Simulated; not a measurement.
# Relaxation: YbZnSn

The command:

```bash
dft run input.yaml --threads 2 --pin off --max-ram 4096MiB --backend cpu --events-out ev --progress --plain --runs-dir out
```

Input:

```yaml
crystal:
  lattice:
    - [4.66936617, 0.0, 0.0]
    - [-2.33468309, 4.04378761, 0.0]
    - [0.0, 0.0, 7.50875059]
  atoms:
    - { symbol: Yb, position: [0.0, 0.0, 0.25], spin: 0.39 }
    - { symbol: Yb, position: [0.0, 0.0, 0.75], spin: -0.39 }
    - { symbol: Zn, position: [0.3333, 0.6667, 0.0619], spin: 0.6 }
    - { symbol: Zn, position: [0.6666, 0.3333, 0.5619], spin: 0.6 }
    - { symbol: Sn, position: [0.3333, 0.6667, 0.4778], spin: 0.6 }
    - { symbol: Sn, position: [0.6666, 0.3333, 0.9778], spin: 0.6 }
kpoints:
  mp_grid: { grid: [6, 6, 3], shift: [0, 0, 0] }
magnetization:
  spin_polarized: true
scf:
  occupations: { method: gaussian, width: 0.0254 }
  lower_state_search: "off"
hamiltonian:
  pseudopotentials: { kind: paw }
  xc: pbe
basis:
  ecutwfc: 420
  fft_grid_basis: typed
relax:
  max_steps: 40
output:
  forces: true
  stress: true
  eigenvalues: true
  bader: true
  populations: true
  elf: true
  write_potential: true
  volumetric_format: npy
  dos:
    e_range: [-12, 8]
    de: 0.05
    projected: { site_lists: { Sn: [Sn], Yb: [Yb], Zn: [Zn] } }
checkpoint:
  read: saved_state
```

Origin of the cell: a database entry, scaled a little.

The saved state is a converged single point of the same cell.

Steps:

```tsv
step	ΔF (meV/atom)	max force component (eV/Å)	SCF iterations	step was
1	0.0	0.050	22	accepted
2	-0.1	0.010	14	accepted
3	-0.1	0.002	11	accepted
```

Before:

Space group P6_3mc (No. 186); the run's cell has a = 4.669 Å, b = 4.669 Å, c = 7.509 Å, α = 90.00°, β = 90.00°, γ = 120.00°. Shortest distances: Sn–Zn 2.77 Å, Yb–Zn 3.04 Å, Sn–Yb 3.19 Å.

The relaxed structure.

Space group P6_3mc (No. 186); the run's cell has a = 4.669 Å, b = 4.669 Å, c = 7.509 Å, α = 90.00°, β = 90.00°, γ = 120.00°. Shortest distances: Sn–Zn 2.77 Å, Yb–Zn 3.05 Å, Sn–Yb 3.18 Å.

```
CELL_PARAMETERS angstrom
4.66937 0.00000 0.00000
-2.33468 4.04379 0.00000
0.00000 0.00000 7.50875
ATOMIC_POSITIONS crystal
Yb 0.99997 0.00000 0.25147
Yb 0.99997 0.00000 0.75147
Zn 0.33330 0.66666 0.06122
Zn 0.66664 0.33334 0.56122
Sn 0.33330 0.66667 0.47700
Sn 0.66663 0.33333 0.97700
```

```
Free energy lowered by  : 0.1 meV/atom
Final pressure          : -0.45 GPa
Relaxation steps listed : 3
```

Caveats: a starting moment was lost; f shells without a U or exact exchange are poorly placed; no spin-orbit coupling, though heavy elements are present; the SCF threshold is looser than advised for a stress.

The run took 200 s of wall time on 2 CPU thread(s) of a shared host, from a saved density.
